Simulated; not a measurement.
A plane-wave DFT run (scalar-relativistic PAW potentials unless the input names others): input and command.

```yaml
crystal:
  lattice:
    - [-7.5586333039, 7.5586333039, 0.0]
    - [-7.5586333039, 0.0, 7.5586333039]
    - [0.0, 7.5586333039, 7.5586333039]
  atoms:
    - { symbol: Pb, position: [0.3348255734, 0.0, 0.0] }
    - { symbol: Pb, position: [0.0, 0.3348255734, 0.0] }
    - { symbol: Pb, position: [0.0, 0.0, 0.3348255734] }
    - { symbol: Pb, position: [0.6651744266, 0.0, 0.0] }
    - { symbol: Pb, position: [0.3337336999, 0.3337336999, -0.0012010996] }
    - { symbol: Pb, position: [0.3337336999, -0.0012010996, 0.3337336999] }
    - { symbol: Pb, position: [0.0, 0.6651744266, 0.0] }
    - { symbol: Pb, position: [-0.0012010996, 0.3337336999, 0.3337336999] }
    - { symbol: Pb, position: [0.0, 0.0, 0.6651744266] }
    - { symbol: Pb, position: [0.6651744266, 0.3348255734, 0.0] }
    - { symbol: Pb, position: [0.6651744266, 0.0, 0.3348255734] }
    - { symbol: Pb, position: [0.3348255734, 0.6651744266, 0.0] }
    - { symbol: Pb, position: [0.3337336999, 0.3337336999, 0.3337336999] }
    - { symbol: Pb, position: [0.3348255734, 0.0, 0.6651744266] }
    - { symbol: Pb, position: [0.0, 0.6651744266, 0.3348255734] }
    - { symbol: Pb, position: [0.0, 0.3348255734, 0.6651744266] }
    - { symbol: Pb, position: [0.6662663001, 0.6662663001, 0.0012010996] }
    - { symbol: Pb, position: [0.6667274142, 0.3332725858, 0.3332725858] }
    - { symbol: Pb, position: [0.6662663001, 0.0012010996, 0.6662663001] }
    - { symbol: Pb, position: [0.3332725858, 0.6667274142, 0.3332725858] }
    - { symbol: Pb, position: [0.3332725858, 0.3332725858, 0.6667274142] }
    - { symbol: Pb, position: [0.0012010996, 0.6662663001, 0.6662663001] }
    - { symbol: Pb, position: [0.6667274142, 0.6667274142, 0.3332725858] }
    - { symbol: Pb, position: [0.6667274142, 0.3332725858, 0.6667274142] }
    - { symbol: Pb, position: [0.3332725858, 0.6667274142, 0.6667274142] }
    - { symbol: Pb, position: [0.6662663001, 0.6662663001, 0.6662663001] }
basis:
  ecutwfc: "40 Ry/bohr"
  xc_grid: 2
kpoints:
  mp_grid: { grid: [5, 5, 5], shift: [0.0, 0.0, 0.0] }
hamiltonian:
  xc: pbe
scf:
  occupations: { method: gaussian, width: 0.1 }
  max_iter: 75
output:
  forces: true
  eigenvalues: true
```

```bash
dft run input.yaml --threads 4 --pin off --max-ram 8192MiB --backend cpu --events-out ev --progress --plain --runs-dir out
```

Task: What will the program do with this input?

Result: The program refuses it, because of a cutoff in the wrong unit (basis.ecutwfc: 420 → "40 Ry/bohr"). With the sound run's settings it is accepted.

Abridged log:
```
Error: YAML parse error: error: line 34 column 12: unknown unit factor `Ry/bohr`
  --> <input>:34:12
   |
32 |     - { symbol: Pb, position: [0.6662663001, 0.6662663001, 0.6662663001] }
33 | basis:
34 |   ecutwfc: "40 Ry/bohr"
   |            ^ unknown unit factor `Ry/bohr`
35 |   xc_grid: 2
36 | kpoints:
   |
```